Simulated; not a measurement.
Bi2S2O: pressure against volume

Bi2S2O, P4/nmm, a = 3.934 Å, c = 13.864 Å. The structure is a Materials Project entry; whether it is the stable form wasn't checked. The program: PBEsol, PAW, 420 eV, Γ-centred 8×8×2 mesh on 10 atoms, Gaussian smearing 0.02 eV; no spin polarisation. Shape and atoms are relaxed at each volume; pressure is positive in compression.

```tsv
V (Å³/atom)	P (GPa)
20.165	4.57
20.809	2.08
21.453	-0.03
22.096	-1.81
22.740	?
```

Q: Take V0 = 21.453 Å³/atom, count pressures from its P0 = -0.03 GPa, fit the third-order Birch–Murnaghan form to the other rows, and predict the missing pressure.

A: With the Eulerian strain f = ½[(V0/V)^(2/3) − 1] and y = (P − P0)/[3f(1 + 2f)^(5/2)], the form is the line y = B0 + 1.5 B0 (B0′ − 4) f. Rows (f, y): 0.02107, 65.6; 0.01026, 65.2; -0.00975, 63.9. Means f = 0.007193, y = 64.900; Σ(Δf)² = 0.0004890, ΣΔfΔy = 0.02758; the slope is their ratio. y = 64.49 + 56.39 f GPa, so B0 = 64.5 GPa and B0′ = 4 + 2 × (56.39)/(3 × 64.49) = 4.58. At V = 22.740, f = -0.01905, y = 63.42 and P = -3.32 GPa. The run gave -3.06 GPa, so the fit is 0.26 GPa too low, 3.4 % of the span of the series, against an rms of 0.002 GPa on the fitted rows. The row lies outside the fitted range. The records show no cause, and too few rows are left to test a further term.

Spin–orbit coupling is left out, which can shift energies with elements as heavy as these.

Cost: 5 runs of about 3.6 core-minutes in all, on AMD EPYC 9R45 (Zen 5) (shared hosts).